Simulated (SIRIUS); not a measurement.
# Ca (Fm-3m) in SIRIUS: a series of runs, part 2 of 2

SIRIUS 7.12.0. The steps go on from the part before.

### Step 5. Equation of state, WC, 43.63 Å³/atom

Contents of sirius.json:

```json
{
  "control": {
    "processing_unit": "cpu",
    "std_evp_solver_name": "lapack",
    "gen_evp_solver_name": "lapack",
    "verbosity": 2,
    "print_forces": false,
    "ortho_rf": true,
    "use_second_variation": true,
    "rmt_max": 3.0,
    "num_bands_to_print": 11,
    "save_wf": true
  },
  "parameters": {
    "electronic_structure_method": "full_potential_lapwlo",
    "xc_functionals": ["XC_GGA_X_WC", "XC_GGA_C_PBE"],
    "core_relativity": "dirac",
    "valence_relativity": "iora",
    "num_fv_states": 11,
    "smearing": "fermi_dirac",
    "smearing_width": 0.0018374661,
    "pw_cutoff": 20,
    "gk_cutoff": 3.25,
    "lmax_apw": 10,
    "lmax_rho": 8,
    "lmax_pot": 8,
    "num_mag_dims": 0,
    "auto_rmt": 0,
    "ngridk": [8, 8, 8],
    "shiftk": [0, 0, 0],
    "num_dft_iter": 80,
    "energy_tol": 1e-07,
    "density_tol": 1e-05,
    "use_symmetry": true
  },
  "settings": {"tol_ne": 1e-10},
  "iterative_solver": {"type": "exact"},
  "mixer": {"type": "anderson", "beta": 0.5, "max_history": 8},
  "unit_cell": {
    "lattice_vectors": [[0.0, 5.2802727374, 5.2802727374], [5.2802727374, 0.0, 5.2802727374], [5.2802727374, 5.2802727374, 0.0]],
    "atom_types": ["Ca"],
    "atom_files": {"Ca": "Ca.json"},
    "atoms": {"Ca": [[0.0, 0.0, 0.0]]}
  }
}
```

Contents of Ca.json:

```json
{
  "name": "calcium",
  "symbol": "Ca",
  "number": 20,
  "mass": 40.078,
  "rmin": 1e-06,
  "rmt": 2.4,
  "nrmt": 800,
  "rinf": 19.35,
  "core": "1s2s2p",
  "valence": [
    {"basis": [{"enu": -0.09, "dme": 0, "n": 0, "auto": 0}, {"enu": -0.09, "dme": 1, "n": 0, "auto": 0}]},
    {"l": 0, "n": 1, "basis": [{"enu": 0.01, "dme": 0, "n": 0, "auto": 0}]},
    {"l": 1, "n": 2, "basis": [{"enu": 0.01, "dme": 0, "n": 0, "auto": 0}]},
    {"l": 2, "n": 3, "basis": [{"enu": 0.01, "dme": 0, "n": 0, "auto": 0}]},
    {"l": 3, "n": 4, "basis": [{"enu": 0.01, "dme": 0, "n": 0, "auto": 0}]}
  ],
  "lo": [
    {"l": 0, "basis": [{"enu": 0.01, "dme": 0, "n": 0, "auto": 0}, {"enu": 0.01, "dme": 1, "n": 0, "auto": 0}]},
    {
      "l": 0,
      "basis": [{"enu": -1.5675, "dme": 0, "n": 3, "auto": 1}, {"enu": -1.5675, "dme": 1, "n": 3, "auto": 1}]
    },
    {
      "l": 0,
      "basis": [{"enu": -1.5675, "dme": 1, "n": 3, "auto": 1}, {"enu": 0.01, "dme": 0, "n": 0, "auto": 0}]
    },
    {"l": 0, "basis": [{"enu": 0.01, "dme": 0, "n": 0, "auto": 0}, {"enu": 2.7878, "dme": 0, "n": 0, "auto": 0}]},
    {"l": 1, "basis": [{"enu": 0.01, "dme": 0, "n": 0, "auto": 0}, {"enu": 0.01, "dme": 1, "n": 0, "auto": 0}]},
    {
      "l": 1,
      "basis": [{"enu": -0.8768, "dme": 0, "n": 3, "auto": 1}, {"enu": -0.8768, "dme": 1, "n": 3, "auto": 1}]
    },
    {
      "l": 1,
      "basis": [{"enu": -0.8768, "dme": 1, "n": 3, "auto": 1}, {"enu": 0.01, "dme": 0, "n": 0, "auto": 0}]
    },
    {"l": 1, "basis": [{"enu": 0.01, "dme": 0, "n": 0, "auto": 0}, {"enu": 3.2044, "dme": 0, "n": 0, "auto": 0}]},
    {"l": 2, "basis": [{"enu": 0.01, "dme": 0, "n": 0, "auto": 0}, {"enu": 0.01, "dme": 1, "n": 0, "auto": 0}]},
    {"l": 2, "basis": [{"enu": 0.01, "dme": 1, "n": 0, "auto": 0}, {"enu": 0.01, "dme": 2, "n": 0, "auto": 0}]},
    {"l": 2, "basis": [{"enu": 0.01, "dme": 0, "n": 0, "auto": 0}, {"enu": 2.7183, "dme": 0, "n": 0, "auto": 0}]},
    {"l": 3, "basis": [{"enu": 0.01, "dme": 0, "n": 0, "auto": 0}, {"enu": 0.01, "dme": 1, "n": 0, "auto": 0}]}
  ],
  "free_atom": [... radial grid and density of the free atom, the start of the SCF ...]
}
```

Contents of sirius_start.json:

```json
{
  "control": {
    "processing_unit": "cpu",
    "std_evp_solver_name": "lapack",
    "gen_evp_solver_name": "lapack",
    "verbosity": 1,
    "print_forces": false,
    "ortho_rf": true,
    "use_second_variation": true,
    "rmt_max": 3.0,
    "num_bands_to_print": 11,
    "save_wf": false
  },
  "parameters": {
    "electronic_structure_method": "full_potential_lapwlo",
    "xc_functionals": ["XC_LDA_X", "XC_LDA_C_PW"],
    "core_relativity": "dirac",
    "valence_relativity": "iora",
    "num_fv_states": 11,
    "smearing": "fermi_dirac",
    "smearing_width": 0.0055123983,
    "pw_cutoff": 20,
    "gk_cutoff": 2.6,
    "lmax_apw": 10,
    "lmax_rho": 8,
    "lmax_pot": 8,
    "num_mag_dims": 0,
    "auto_rmt": 0,
    "ngridk": [3, 3, 3],
    "shiftk": [0, 0, 0],
    "num_dft_iter": 30,
    "energy_tol": 0.01,
    "density_tol": 0.05,
    "use_symmetry": true
  },
  "settings": {"tol_ne": 1e-10},
  "iterative_solver": {"type": "exact"},
  "mixer": {"type": "anderson", "beta": 0.5, "max_history": 8},
  "unit_cell": {
    "lattice_vectors": [[0.0, 5.2802727374, 5.2802727374], [5.2802727374, 0.0, 5.2802727374], [5.2802727374, 5.2802727374, 0.0]],
    "atom_types": ["Ca"],
    "atom_files": {"Ca": "Ca.json"},
    "atoms": {"Ca": [[0.0, 0.0, 0.0]]}
  }
}
```

Started as:

```bash
$ OMP_NUM_THREADS=1 sirius.scf --input=sirius_start.json --output=start.json
$ OMP_NUM_THREADS=1 sirius.scf --input=sirius.json --output=output.json --task=1
```

Wall time 18 s (1 thread of AMD EPYC 7R43 (Zen 3), shared host); peak memory 0.35 GiB.

The run converged. Its results:

* Free energy: -18505.7518 eV
* Band gap on the k mesh: none (metal or under the smearing width)
* All electrons inside the program's atomic spheres: Ca 18.09 (radii Ca 2.4 bohr)

### Step 6. Equation of state, WC, 44.50 Å³/atom (volume scaled by 1.02)

sirius.json, as its differences from that of step 5:

```diff
@@ -39,3 +39,3 @@
   "unit_cell": {
-    "lattice_vectors": [[0.0, 5.2802727374, 5.2802727374], [5.2802727374, 0.0, 5.2802727374], [5.2802727374, 5.2802727374, 0.0]],
+    "lattice_vectors": [[0.0, 5.3152424503, 5.3152424503], [5.3152424503, 0.0, 5.3152424503], [5.3152424503, 5.3152424503, 0.0]],
     "atom_types": ["Ca"],
```

Ca.json is that of step 5.

sirius_start.json, as its differences from that of step 5:

```diff
@@ -39,3 +39,3 @@
   "unit_cell": {
-    "lattice_vectors": [[0.0, 5.2802727374, 5.2802727374], [5.2802727374, 0.0, 5.2802727374], [5.2802727374, 5.2802727374, 0.0]],
+    "lattice_vectors": [[0.0, 5.3152424503, 5.3152424503], [5.3152424503, 0.0, 5.3152424503], [5.3152424503, 5.3152424503, 0.0]],
     "atom_types": ["Ca"],
```

Potentials or basis: all-electron FP-LAPW, apw+lo standard.

Started as:

```bash
$ OMP_NUM_THREADS=1 sirius.scf --input=sirius_start.json --output=start.json
$ OMP_NUM_THREADS=1 sirius.scf --input=sirius.json --output=output.json --task=1
```

Wall time 18 s (1 thread of AMD EPYC 7R43 (Zen 3), shared host); peak memory 0.35 GiB.

The run converged. Its results:

- Free energy: -18505.7446 eV
- Band gap on the k mesh: none (metal or under the smearing width)
- All electrons inside the program's atomic spheres: Ca 18.08 (radii Ca 2.4 bohr)

### Step 7. Equation of state, WC, 45.38 Å³/atom (volume scaled by 1.04)

sirius.json, as its differences from that of step 6:

```diff
@@ -39,3 +39,3 @@
   "unit_cell": {
-    "lattice_vectors": [[0.0, 5.3152424503, 5.3152424503], [5.3152424503, 0.0, 5.3152424503], [5.3152424503, 5.3152424503, 0.0]],
+    "lattice_vectors": [[0.0, 5.3497579787, 5.3497579787], [5.3497579787, 0.0, 5.3497579787], [5.3497579787, 5.3497579787, 0.0]],
     "atom_types": ["Ca"],
```

Ca.json is that of step 6.

sirius_start.json, as its differences from that of step 6:

```diff
@@ -39,3 +39,3 @@
   "unit_cell": {
-    "lattice_vectors": [[0.0, 5.3152424503, 5.3152424503], [5.3152424503, 0.0, 5.3152424503], [5.3152424503, 5.3152424503, 0.0]],
+    "lattice_vectors": [[0.0, 5.3497579787, 5.3497579787], [5.3497579787, 0.0, 5.3497579787], [5.3497579787, 5.3497579787, 0.0]],
     "atom_types": ["Ca"],
```

Started as:

```bash
$ OMP_NUM_THREADS=1 sirius.scf --input=sirius_start.json --output=start.json
$ OMP_NUM_THREADS=1 sirius.scf --input=sirius.json --output=output.json --task=1
```

It took 18 s on 1 thread of AMD EPYC 7R43 (Zen 3), shared host; peak memory 0.36 GiB.

It converged, with:

```
Free energy                                       : -18505.7362 eV
Band gap on the k mesh                            : none (metal or under the smearing width)
All electrons inside the program's atomic spheres : Ca 18.08 (radii Ca 2.4 bohr)
```

### Step 8. Equation of state, WC, 46.25 Å³/atom (volume scaled by 1.06)

sirius.json, as its differences from that of step 7:

```diff
@@ -39,3 +39,3 @@
   "unit_cell": {
-    "lattice_vectors": [[0.0, 5.3497579787, 5.3497579787], [5.3497579787, 0.0, 5.3497579787], [5.3497579787, 5.3497579787, 0.0]],
+    "lattice_vectors": [[0.0, 5.3838337889, 5.3838337889], [5.3838337889, 0.0, 5.3838337889], [5.3838337889, 5.3838337889, 0.0]],
     "atom_types": ["Ca"],
```

Contents of Ca.json:

```json
{
  "name": "calcium",
  "symbol": "Ca",
  "number": 20,
  "mass": 40.078,
  "rmin": 1e-06,
  "rmt": 2.4,
  "nrmt": 800,
  "rinf": 19.35,
  "core": "1s2s2p",
  "valence": [
    {"basis": [{"enu": -0.1, "dme": 0, "n": 0, "auto": 0}, {"enu": -0.1, "dme": 1, "n": 0, "auto": 0}]},
    {"l": 0, "n": 1, "basis": [{"enu": 0.0, "dme": 0, "n": 0, "auto": 0}]},
    {"l": 1, "n": 2, "basis": [{"enu": 0.0, "dme": 0, "n": 0, "auto": 0}]},
    {"l": 2, "n": 3, "basis": [{"enu": 0.0, "dme": 0, "n": 0, "auto": 0}]},
    {"l": 3, "n": 4, "basis": [{"enu": 0.0, "dme": 0, "n": 0, "auto": 0}]}
  ],
  "lo": [
    {"l": 0, "basis": [{"enu": 0.0, "dme": 0, "n": 0, "auto": 0}, {"enu": 0.0, "dme": 1, "n": 0, "auto": 0}]},
    {
      "l": 0,
      "basis": [{"enu": -1.5775, "dme": 0, "n": 3, "auto": 1}, {"enu": -1.5775, "dme": 1, "n": 3, "auto": 1}]
    },
    {"l": 0, "basis": [{"enu": -1.5775, "dme": 1, "n": 3, "auto": 1}, {"enu": 0.0, "dme": 0, "n": 0, "auto": 0}]},
    {"l": 0, "basis": [{"enu": 0.0, "dme": 0, "n": 0, "auto": 0}, {"enu": 2.7778, "dme": 0, "n": 0, "auto": 0}]},
    {"l": 1, "basis": [{"enu": 0.0, "dme": 0, "n": 0, "auto": 0}, {"enu": 0.0, "dme": 1, "n": 0, "auto": 0}]},
    {
      "l": 1,
      "basis": [{"enu": -0.8868, "dme": 0, "n": 3, "auto": 1}, {"enu": -0.8868, "dme": 1, "n": 3, "auto": 1}]
    },
    {"l": 1, "basis": [{"enu": -0.8868, "dme": 1, "n": 3, "auto": 1}, {"enu": 0.0, "dme": 0, "n": 0, "auto": 0}]},
    {"l": 1, "basis": [{"enu": 0.0, "dme": 0, "n": 0, "auto": 0}, {"enu": 3.1944, "dme": 0, "n": 0, "auto": 0}]},
    {"l": 2, "basis": [{"enu": 0.0, "dme": 0, "n": 0, "auto": 0}, {"enu": 0.0, "dme": 1, "n": 0, "auto": 0}]},
    {"l": 2, "basis": [{"enu": 0.0, "dme": 1, "n": 0, "auto": 0}, {"enu": 0.0, "dme": 2, "n": 0, "auto": 0}]},
    {"l": 2, "basis": [{"enu": 0.0, "dme": 0, "n": 0, "auto": 0}, {"enu": 2.7083, "dme": 0, "n": 0, "auto": 0}]},
    {"l": 3, "basis": [{"enu": 0.0, "dme": 0, "n": 0, "auto": 0}, {"enu": 0.0, "dme": 1, "n": 0, "auto": 0}]}
  ],
  "free_atom": [... radial grid and density of the free atom, the start of the SCF ...]
}
```

sirius_start.json, as its differences from that of step 7:

```diff
@@ -39,3 +39,3 @@
   "unit_cell": {
-    "lattice_vectors": [[0.0, 5.3497579787, 5.3497579787], [5.3497579787, 0.0, 5.3497579787], [5.3497579787, 5.3497579787, 0.0]],
+    "lattice_vectors": [[0.0, 5.3838337889, 5.3838337889], [5.3838337889, 0.0, 5.3838337889], [5.3838337889, 5.3838337889, 0.0]],
     "atom_types": ["Ca"],
```

Started as:

```bash
$ OMP_NUM_THREADS=1 sirius.scf --input=sirius_start.json --output=start.json
$ OMP_NUM_THREADS=1 sirius.scf --input=sirius.json --output=output.json --task=1
```

Run time: 18 s. Hardware: 1 thread of AMD EPYC 7R43 (Zen 3), shared host; peak memory 0.36 GiB.

Results (log left out):

| Property | Result |
| --- | --- |
| Free energy | -18505.7265 eV |
| Band gap on the k mesh | none (metal or under the smearing width) |
| All electrons inside the program's atomic spheres | Ca 18.07 (radii Ca 2.4 bohr) |

### Step 9. Equation of state, WC

Potentials or basis: all-electron FP-LAPW, apw+lo standard.

No new run: the results of the series are fitted here.

What came out:

| Property | Result |
| --- | --- |
| Equilibrium volume | 40.43 Å³/atom (rough: see the caveat) |
| Bulk modulus | 16.9 GPa (rough) |

Energy against volume, from the lowest point:
| volume (Å³/atom) | energy (meV/atom) |
| --- | --- |
| 41.014 | 0.00 |
| 41.886 | 2.47 |
| 42.759 | 6.06 |
| 43.632 | 11.73 |
| 44.504 | 18.90 |
| 45.377 | 27.37 |
| 46.250 | 36.99 |

Caveat: the minimum lies near or beyond the end of the volumes run; the fit is doubtful: noisy points or a state that changes with volume.
